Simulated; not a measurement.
A run of the program is set up as follows.

The input input.yaml:

```yaml
crystal:
  lattice:
    - [3.771, 0.0, 0.0]
    - [-1.8855, 3.2657817977, 0.0]
    - [0.0, 0.0, 4.098]
  atoms:
    - { symbol: Yb, position: [0.0, 0.0, 0.0], spin: 1.0, spin_axis: [1.0, 0.0, 0.0] }
    - { symbol: Si, position: [0.6666666667, 0.3333333333, 0.5] }
    - { symbol: Si, position: [0.3333333333, 0.6666666667, 0.5] }
hamiltonian:
  xc: pbesol
  pseudopotentials: { kind: paw_fr }
magnetization:
  noncollinear: true
  spin_orbit: true
kpoints:
  mp_grid: { grid: [8, 8, 7] }
  band_path:
    path:
      - [[0.0, 0.0, 0.0], [0.5, 0.0, 0.0], [0.3333333333, 0.3333333333, 0.0], [0.0, 0.0, 0.0], [0.0, 0.0, 0.5], [0.5, 0.0, 0.5], [0.3333333333, 0.3333333333, 0.5], [0.0, 0.0, 0.5]]
      - [[0.5, 0.0, 0.5], [0.5, 0.0, 0.0]]
      - [[0.3333333333, 0.3333333333, 0.0], [0.3333333333, 0.3333333333, 0.5]]
    npoints: 14
scf:
  occupations: { method: fermi_dirac, width: 0.05 }
  n_extra_bands: 7
output:
  forces: true
  stress: true
  eigenvalues: true
  fatbands: false
  write_density: true
  write_potential: true
  elf: true
  volumetric_format: npy
```

Potentials or basis: built-in PAW.

Command:

```console
$ dft run input.yaml --threads 2 --pin off --max-ram 5632MiB --backend cpu --events-out ev --progress --plain --runs-dir out
```

Q: Predict the pressure.

A: 10.9 GPa.

Q: Predict the absolute moment.

A: 0.00 μB per cell.

Q: Estimate the net moment.

A: 0.00 μB per cell.

Q: Predict the band gap on the k mesh.

A: None (metal or under the smearing width).

Levels at the corners of the path, in eV from the Fermi level:
| point | band 28 | band 29 | band 30 | band 31 | band 32 | band 33 | band 34 | band 35 | band 36 | band 37 |
| --- | --- | --- | --- | --- | --- | --- | --- | --- | --- | --- |
| Γ | -0.61 | -0.44 | -0.44 | -0.42 | -0.42 | 1.02 | 1.02 | 1.48 | 1.48 | 1.69 |
| M | -0.48 | -0.43 | -0.43 | -0.32 | -0.32 | 0.91 | 0.91 | 2.16 | 2.16 | 2.56 |
| K | -0.48 | -0.38 | -0.38 | -0.34 | -0.34 | 1.71 | 1.71 | 1.72 | 1.72 | 2.46 |
| Γ | -0.61 | -0.44 | -0.44 | -0.42 | -0.42 | 1.02 | 1.02 | 1.48 | 1.48 | 1.69 |
| A | -0.46 | -0.41 | -0.41 | -0.38 | -0.38 | -0.26 | -0.26 | 1.55 | 1.55 | 1.67 |
| L | -0.46 | -0.44 | -0.44 | -0.35 | -0.35 | 0.25 | 0.25 | 3.27 | 3.27 | 4.82 |
| H | -0.47 | -0.47 | -0.47 | -0.38 | -0.38 | 1.05 | 1.05 | 4.31 | 4.31 | 4.36 |
| A | -0.46 | -0.41 | -0.41 | -0.38 | -0.38 | -0.26 | -0.26 | 1.55 | 1.55 | 1.67 |
| L | -0.46 | -0.44 | -0.44 | -0.35 | -0.35 | 0.25 | 0.25 | 3.27 | 3.27 | 4.82 |
| M | -0.48 | -0.43 | -0.43 | -0.32 | -0.32 | 0.91 | 0.91 | 2.16 | 2.16 | 2.56 |
| K | -0.48 | -0.38 | -0.38 | -0.34 | -0.34 | 1.71 | 1.71 | 1.72 | 1.72 | 2.46 |
| H | -0.47 | -0.47 | -0.47 | -0.38 | -0.38 | 1.05 | 1.05 | 4.31 | 4.31 | 4.36 |

Caveat: without U or exact exchange the f levels are misplaced, which can close gaps and shift moments and volumes; the PAW data sets come from PBE, with cores solved anew for the run's functional, which leaves a small shift of forces and pressure; the starting moments weren't kept; the thresholds are loose for stress. The state reached can hang on the start; a lower one may exist.

Run time: the PBEsol band structure with spin-orbit coupling behind this (3 atoms in its input) took 2.8 min of wall time on 2 threads of Intel Xeon at 2.5 GHz (Skylake/Cascade Lake), with a peak memory of 0.72 GiB. The host was shared, and the program was a development build.
